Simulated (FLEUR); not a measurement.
# CrB2 in FLEUR: convergence with k mesh

CrB2:

```xyz
3
Lattice="2.9700 0.0000 0.0000 -1.4850 2.5721 0.0000 0.0000 0.0000 3.0700" Properties=species:S:1:pos:R:3 pbc="T T T"
Cr    0.0000    0.0000    0.0000
B     1.4850    0.8574    1.5350
B     0.0000    1.7147    1.5350
```

* Program: FLEUR MaX-R8.1 (later development tree)
* Task: convergence study
* Functional: PBE
* Potentials or basis: all-electron
* Basis: FLAPW
* Kmax: 4.83 1/bohr
* k mesh: 2 × 2 × 2
* Occupations: fermi-dirac, width 0.05 eV
* Spin: collinear spin, ferromagnetic start
* Starting moments: [3.001, 0.0, 0.0] μB

These are the settings of the first run; the series varies k mesh, with any setting tied to it.

Hardware: 1 thread of Arm Neoverse V1, with other jobs on the host.

Question: The values tried are 2 × 2 × 2, 4 × 4 × 4, 6 × 6 × 5, 7 × 7 × 6, 8 × 8 × 8, 10 × 10 × 9, 12 × 12 × 11, 15 × 15 × 14, loosest first. From which on does the largest site moment stay within 0.02 μB of the tightest run that finished?

Answer: From 10 × 10 × 9 on.

```tsv
k mesh	energy less the tightest run, at zero smearing (meV/atom)	largest site moment (μB)	SCF cycles	CPU time (s)	peak memory (GiB)
2 × 2 × 2	177.58	1.36	40	63	0.08
4 × 4 × 4	-2.68	1.68	27	86	0.09
6 × 6 × 5	-8.94	1.32	28	150	0.08
7 × 7 × 6	-0.47	1.30	38	260	0.09
8 × 8 × 8	not converged	-	-	-	-
10 × 10 × 9	-0.23	1.28	36	590	0.09
12 × 12 × 11	0.00	1.27	36	780	0.1
15 × 15 × 14	timed out after 1100 s	-	-	-	-
```

Against the tightest run, the energy stays within 1 meV/atom from 7 × 7 × 6 on. Meshes of other sizes hit other points, so gaps and Fermi surfaces needn't settle smoothly. The tightest run that finished is the yardstick and may itself not be fully converged.

Caveat, for the tightest run too: a cell with one magnetic atom can't hold antiferromagnetic order, which such compounds often take.
